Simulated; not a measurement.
## Ge2Pt under pressure

The calculation used DFT PBE, scalar-relativistic, plane waves, PAW. Run with 420 eV cutoff, 6×6×12 k-mesh, Gaussian smearing of 0.10 eV, no spin polarisation.

Reference structure (relaxed):

```
CELL_PARAMETERS angstrom
5.82482 0.00000 0.00000
0.00000 6.27297 0.00000
0.00000 0.00000 2.99810
ATOMIC_POSITIONS crystal
Ge 0.16929 0.62766 0.00000
Ge 0.83071 0.37234 0.00000
Ge 0.33071 0.12766 0.50000
Ge 0.66929 0.87234 0.50000
Pt 0.00000 0.00000 0.00000
Pt 0.50000 0.50000 0.50000
```

Cell and atoms are relaxed at each pressure within the symmetry of the start, at zero temperature, so transitions that lower the symmetry aren't seen. The k-mesh given is that at zero pressure and may differ at others. a, b and c are the lengths of the cell vectors above.

Spin–orbit coupling is left out, which can shift energies with elements as heavy as these.

| P (GPa) | V (Å³/atom) | V/V0 | a (Å) | b (Å) | c (Å) |
| --- | --- | --- | --- | --- | --- |
| -1 | 18.46 | 1.011 | 5.825 | 6.282 | 3.026 |
| 0 | 18.26 | 1.000 | 5.825 | 6.273 | 2.998 |
| 1 | 18.08 | 0.990 | 5.819 | 6.263 | 2.977 |
| 4 | 17.63 | 0.966 | 5.796 | 6.237 | 2.926 |
| 12 | 16.70 | 0.915 | 5.739 | 6.157 | 2.835 |
| 25 | 15.66 | 0.858 | 5.650 | 6.048 | 2.750 |
| 50 | 14.35 | 0.786 | 5.526 | 5.879 | 2.649 |
| 90 | 13.02 | 0.713 | 5.406 | 5.672 | 2.548 |

Task: What bulk modulus and pressure derivative fit these points?

Result: A third-order Birch–Murnaghan fit gives B0 = 108 GPa and B0' = 5.3.

Task: Which cell vector or vectors give way most up to 90 GPa?

Result: c: the changes are a -7.2 %, b -9.6 %, c -15.0 %.

Cost: 8 of the runs behind this (inputs of 6 atoms) took 78 s to 1.8 min of wall time each (median 91 s), on one thread of AMD EPYC 9R45 (Zen 5) or Intel Xeon 6975P-C (Granite Rapids). Of these: PBE cell relaxation, 78 s. Launch command: `dft run input.yaml --threads 1 --pin off --max-ram 2560MiB --backend cpu --events-out ev --progress --plain --runs-dir out`. The hosts were shared, so the times are rough. The program was a development build.
